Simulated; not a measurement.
**Pressure against volume: LaC$_{2}$**

Space group I4/mmm (No. 139). a = 3.934 Å, b = 3.934 Å, c = 6.572 Å, α = 90.00°, β = 90.00°, γ = 90.00°
```csv
atom,site,symmetry,x,y,z
La,2a,4/mmm,0.0000,0.0000,0.0000
C,4e,4mm,0.0000,0.0000,0.4030
```

The runs use the primitive cell with vectors (-1.967, 1.967, 3.286), (1.967, -1.967, 3.286), (1.967, 1.967, -3.286) Å, to which the k mesh refers.

It takes space group I4/mmm (No. 139, tetragonal). The conventional cell has a = 3.934 Å, b = 3.934 Å, c = 6.572 Å, α = 90.00°, β = 90.00°, γ = 90.00°. La (site symmetry 4/mmm) has 10 C at 2.65 to 2.85 Å as nearest neighbours. C (site symmetry 4mm) is surrounded by 1 C at 1.27 Å.

The geometry is COD entry 4124622, unchecked; take it as a test cell.

Spin–orbit coupling is left out, though it moves levels of the heavy atoms by tenths of an eV or more.

Levels of theory: DFT, PBEsol, all-electron LAPW, scalar-relativistic; DFT, PBEsol, PAW with the program's default frozen-core files, scalar-relativistic.

For LAPW: a Γ-centred 15×15×15 k mesh, Fermi–Dirac smearing of 0.05 eV, basis error target 0.5 meV/atom, no spin polarisation. PAW takes a cutoff of 420 eV at this cell (files made with PBE, cores remade for this functional). The runs share mesh, smearing and spin set-up. Plane-wave (PAW) pressures include the program's estimate of the Pulay term.

The cell above is scaled evenly, with fractional coordinates and shape held.

```tsv
V/V(cell)	V (Å³/atom)	P, LAPW (GPa)	P, PAW (GPa)
0.9400	15.935	7.50	7.48
0.9600	16.274	4.33	4.32
0.9800	16.613	1.48	1.46
0.9900	16.782	0.15	0.14
1.0000	16.952	-1.10	-1.12
1.0100	17.121	-2.29	-2.31
1.0200	17.291	-3.43	-3.44
1.0400	17.630	-5.53	-5.54
1.0600	17.969	-7.42	-7.44
```

(1) What do Birch–Murnaghan fits to the pressures give?

## Answers

(1) LAPW: V0 = 16.80 Å³/atom, B0 = 127 GPa, B0′ = 4.1; PAW: V0 = 16.80 Å³/atom, B0 = 127 GPa, B0′ = 4.1.

Time and hardware: 18 timed runs behind this (inputs of 3 atoms) needed 6.5 s to 6.7 min of wall time each (median 1.7 min), on one thread of Arm Neoverse V2 or Intel Xeon 6975P-C (Granite Rapids). Launch command: `dft run input.yaml --threads 1 --pin off --max-ram 4096MiB --backend cpu --events-out ev --progress --plain --runs-dir out`. The hosts were shared, so the times are rough. The program was a development build.
